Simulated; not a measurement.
**Point defect: Cu on a Si site in SiO₂**

Computed with DFT PBE, scalar-relativistic, plane waves, PAW. Run with 420 eV cutoff, 2×2×2 k-mesh, shifted by half a step, Gaussian smearing of 0.01 eV, collinear spin.

Host crystal, relaxed:

```
Si O
1.0
     5.08327    0.00000    0.00000
     0.00000    5.08327    0.00000
     0.00000    0.00000    7.09890
Si O
4 8
Direct
  0.70606 0.70606 0.50000
  0.79394 0.20606 0.75000
  0.20606 0.79394 0.25000
  0.29394 0.29394 0.00000
  0.90639 0.75885 0.32570
  0.09361 0.24115 0.82570
  0.75885 0.90639 0.67430
  0.25885 0.59361 0.07570
  0.24115 0.09361 0.17430
  0.40639 0.74115 0.42430
  0.59361 0.25885 0.92430
  0.74115 0.40639 0.57570
```

Supercell of 48 atoms, rows in host cell vectors: 1 1 -1; -1 1 1; 1 -1 1. Atoms relax at the host's cell, keeping the symmetry that the supercell leaves at the site. The cell is small, so energies carry finite-size errors of tenths of an eV. The host's Kohn–Sham gap is 5.51 eV. Atoms are taken from and returned to the elements' standard states. Charged cells are corrected for image charges with the computed static dielectric tensor (mean 4.0) and aligned with the host's potential at far atoms (alignment terms reach 0.09 eV; the program doubts the alignment in some charges, where it is up to 0.09 eV). No band-filling term is added, and the Fermi level counts from the host's valence band top.

Defect: Cu on a Si site at (0.706, 0.706, 0.500) of the host cell.

**Question.** What is the formation energy of the neutral defect?

**Answer.** 10.14 eV.

**Question.** Does the neutral defect carry a moment, and how do its surroundings relax?

**Answer.** It changes the cell's moment by 3.00 μB. The nearest neighbours before are 4 O at 1.62 Å; after relaxation the atoms near the site are 4 O at 1.83 Å; the largest move is 0.54 Å.

**Question.** Charges +1, 0, -1 were computed. Which is stable where in the gap?

**Answer.** Among the charges computed the stable one is 0 at the valence band top, changing to -1 at 1.59 eV. In charge +1 the extra carrier would gain by moving to a band edge of the host, so it isn't bound in the gap. Levels between neighbouring charges: (+1/0) -0.33 eV, (0/-1) 1.59 eV.

Timing: 7 of the runs behind this took 1.4 s to 21 min of wall time each (median 39 s), on 1 to 4 threads of Arm Neoverse V2 or Intel Xeon at 2.5 GHz (Skylake/Cascade Lake), where recorded. Of these: PBE single point, 13 s on 4 threads; PBE relaxation (3 runs), 7.4 to 21 min each on 4 threads. Launch command of the longest: `dft run input.yaml --threads 4 --pin off --max-ram 10240MiB --backend cpu --events-out ev --progress --plain --runs-dir out`. Each time covers all that its run computed. Some machines were shared, and the program was a development build.
